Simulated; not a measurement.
## Relaxation of TiNi

Theory: DFT r2SCAN, scalar-relativistic, plane waves, PAW. (500 eV cutoff, 18×18×18 k-mesh, Gaussian smearing of 0.10 eV, no spin polarisation)

What was changed: uniaxial strain along c, with a, b and atoms relaxed: +1.5 %.

Command:

```bash
dft run input.yaml --threads 1 --pin off --max-ram 2560MiB --backend cpu --events-out ev --progress --plain --runs-dir out
```

Input:

```yaml
crystal:
  lattice:
    - [2.9775815384, 0.0, 0.0]
    - [0.0, 2.9775815384, 0.0]
    - [0.0, 0.0, 3.0336213415]
  atoms:
    - { symbol: Ti, position: [0.5, 0.5, 0.5] }
    - { symbol: Ni, position: [0.0, 0.0, 0.0] }
basis:
  ecutwfc: 500
kpoints:
  mp_grid: { grid: [18, 18, 18] }
hamiltonian:
  xc: r2scan
scf:
  occupations: { method: gaussian, width: 0.1 }
output:
  forces: true
  stress: true
  eigenvalues: true
  write_density: true
  write_potential: true
  elf: true
  volumetric_format: npy
relax:
  adjacent_minimum: "off"
  f_tol: 0.008
  max_steps: 40
  cell: { stress_tol: 0.015, fix: [c, angles] }
```

F is the free energy. Steps run on the plane waves of an earlier cell, but the last one, and at times one on the way, on a freshly chosen basis, so a repeated geometry can differ a little in energy. The held parts of the cell keep their stress, so P needn't end at zero.

Steps:

```
step F − F(1) (eV) largest force component (eV/Å) V (Å³/atom) P (GPa)
   1         0.0000                           0.000       13.448    -1.40
   2        -0.0009                           0.000       13.358    -0.25
   3        -0.0009                           0.000       13.353    -0.18
   4        -0.0008                           0.000       13.353    -0.19
```

Relaxed structure:

```cif
data_structure
_symmetry_space_group_name_H-M 'P 1'
_symmetry_Int_Tables_number 1
_cell_length_a 2.9671
_cell_length_b 2.9671
_cell_length_c 3.0336
_cell_angle_alpha 90.000
_cell_angle_beta 90.000
_cell_angle_gamma 90.000
_cell_volume 26.71
loop_
_atom_site_label
_atom_site_type_symbol
_atom_site_fract_x
_atom_site_fract_y
_atom_site_fract_z
_atom_site_occupancy
Ti1 Ti 0.50000 0.50000 0.50000 1
Ni1 Ni 0.00000 0.00000 0.00000 1
```

The structure is tetragonal, space group P4/mmm (No. 123). Conventional cell: a = 2.967 Å, b = 2.967 Å, c = 3.034 Å, α = 90.00°, β = 90.00°, γ = 90.00°. Ti (site symmetry 4/mmm) has 8 Ni at 2.59 Å and 6 Ti at 2.97 to 3.03 Å as nearest neighbours. Ni (site symmetry 4/mmm) has 8 Ti at 2.59 Å and 6 Ni at 2.97 to 3.03 Å as nearest neighbours.

The run converged. It took 2.3 min on 1 thread of Arm Neoverse V2, on a shared host, peak memory 0.65 GiB.